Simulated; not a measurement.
A (100) slab of TiAl (P4/mmm (No. 123)), 7 planes, outer planes Ti (top) and Ti (bottom), with 7 atoms (Ti4Al3) in a surface cell of A = 11.425 Å², as cut from the bulk:

```
CELL_PARAMETERS angstrom
2.81056 0.00000 0.00000
0.00000 4.06500 0.00000
0.00000 0.00000 23.43169
ATOMIC_POSITIONS crystal
Ti 0.00000 0.00000 0.32008
Al 0.50000 0.50000 0.38005
Ti 0.00000 0.00000 0.44003
Al 0.50000 0.50000 0.50000
Ti 0.00000 0.00000 0.55997
Al 0.50000 0.50000 0.61995
Ti 0.00000 0.00000 0.67992
```

These are results of DFT r2SCAN, scalar-relativistic, plane waves, PAW, not measurements. Cutoff 500 eV; k points 12×9×1 on the computed 7-atom cell (Γ-centred); Gaussian smearing, width 0.10 eV; no spin polarisation.

The relaxed slab holds 3 formula units of TiAl and 1 further Ti. Against those formula units in the bulk and the further Ti in its standard state it lies 3.422 eV higher. The formation energy of TiAl from the standard states is -0.906 eV a formula unit (uncorrected, no zero-point or thermal terms).

(1) Over what range can the chemical potential of Ti vary, and what is the surface energy at both ends?

(2) How does its energy depend on growth conditions?

Results:

(1) In contact with the bulk, μ(Ti) + μ(Al) is fixed. With Δμ counted from the standard states, Δμ(Ti) ≤ 0 keeps elemental Ti from forming, and Δμ(Al) ≤ 0 requires Δμ(Ti) ≥ ΔH = -0.906 eV. Other compounds of Ti and Al can narrow this range. Then γ, the mean of both faces, = [3.422 eV − 1.00·Δμ(Ti)]/(2A). At the Ti-rich end (Δμ = 0): 3.422/(2 × 11.425) × 16.02 = 2.40 J/m². At the Ti-poor end: (3.422 + 0.906)/(2 × 11.425) × 16.02 = 3.03 J/m².

(2) It carries an excess of Ti, so its energy falls by 0.70 J/m² for each eV that μ(Ti) rises: Ti-rich conditions lower it; whether it appears depends on the other terminations.

Run times: 6 of the runs behind this needed 4.1 s to 4 min of wall time each (median 37 s), on 1 to 4 threads of Arm Neoverse N1 or Intel Xeon at 2.7 GHz (where recorded). For example: r2SCAN single point (2 runs, 2 to 7 atoms), 7.3 to 59 s each on one thread; r2SCAN cell relaxation (2 atoms), 1.8 min on one thread; r2SCAN relaxation (7 atoms), 4 min on one thread. Each time covers all that its run computed. Some hosts were shared, so the times are rough. The program was a development build.
